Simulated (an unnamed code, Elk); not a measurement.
# Tc: computed DOS

```yaml
crystal:
  lattice:
    - [2.73658, 0.00000, 0.00000]
    - [-1.36829, 2.36995, 0.00000]
    - [0.00000, 0.00000, 4.39490]
  atoms:
    - { symbol: Tc, position: [0.33333, 0.66667, 0.25000] }
    - { symbol: Tc, position: [0.66667, 0.33333, 0.75000] }
```

The cell is the one relaxed in the Materials Project (mp-113), not relaxed further here; entries there can be hypothetical.

Theory: Elk 11.2.3 with local patches, DFT, PBE, all-electron APW+lo, Dirac cores, scalar-relativistic bands.

Numerical set-up: a Γ-centred 12×12×7 k mesh, Fermi–Dirac smearing of 0.0544 eV, R·Kmax = 8 on the mean sphere radius, lmax = 10, no spin polarisation; the unnamed code's LAPW agrees with Elk's plain run of this crystal in finding no gap (where the two part, Elk's levels and gaps are left out).

(1) Which of the resolved shells contributes most within 0.3 eV of the Fermi level?

(2) Where is the centre of the filled Tc d states between -15 eV and the top of the filled states?

(3) Tabulate the density of states.

Answers

(1) Tc d, with 74 % of all states there; Tc p follows with 6 %.

(2) -2.48 eV from the Fermi level.

(3) States per eV and cell, averaged over 0.6 eV, from -5.5 to 3.5 eV, with energies (bin centres) from the Fermi level; empty bins are left out. The partial columns, the largest 3 alone, are parts inside the muffin-tin spheres by angular momentum, or the part between the spheres (interstitial), summed over atoms of an element.
```json
{"E (eV)": "-5.3", "total": "1.48", "Tc d": "0.68", "interstitial": "0.56", "Tc p": "0.04"}
{"E (eV)": "-4.8", "total": "2.93", "Tc d": "1.59", "interstitial": "0.99", "Tc p": "0.08"}
{"E (eV)": "-4.2", "total": "2.23", "Tc d": "1.31", "interstitial": "0.70", "Tc p": "0.08"}
{"E (eV)": "-3.6", "total": "2.43", "Tc d": "1.53", "interstitial": "0.69", "Tc p": "0.11"}
{"E (eV)": "-3.0", "total": "2.52", "Tc d": "1.65", "interstitial": "0.68", "Tc p": "0.13"}
{"E (eV)": "-2.4", "total": "1.76", "Tc d": "1.19", "interstitial": "0.44", "Tc p": "0.09"}
{"E (eV)": "-1.9", "total": "2.85", "Tc d": "2.06", "interstitial": "0.62", "Tc p": "0.12"}
{"E (eV)": "-1.3", "total": "2.94", "Tc d": "2.15", "interstitial": "0.61", "Tc p": "0.13"}
{"E (eV)": "-0.7", "total": "3.05", "Tc d": "2.23", "interstitial": "0.60", "Tc p": "0.16"}
{"E (eV)": "-0.1", "total": "2.13", "Tc d": "1.55", "interstitial": "0.41", "Tc p": "0.12"}
{"E (eV)": "0.5", "total": "1.72", "Tc d": "1.31", "interstitial": "0.29", "Tc p": "0.09"}
{"E (eV)": "1.0", "total": "1.51", "Tc d": "1.23", "interstitial": "0.20", "Tc p": "0.05"}
{"E (eV)": "1.6", "total": "1.57", "Tc d": "1.34", "interstitial": "0.16", "Tc p": "0.04"}
{"E (eV)": "2.2", "total": "2.28", "Tc d": "2.04", "interstitial": "0.18", "Tc p": "0.03"}
{"E (eV)": "2.8", "total": "3.13", "Tc d": "2.87", "interstitial": "0.20", "Tc p": "0.03"}
{"E (eV)": "3.3", "total": "1.68", "Tc d": "1.50", "interstitial": "0.12", "Tc p": "0.04"}
```

Wall-clock with 2 atoms in the input: unnamed code, 46 s, on one thread (processor not recorded). Time covers all that its run computed. The unnamed code was a development build.
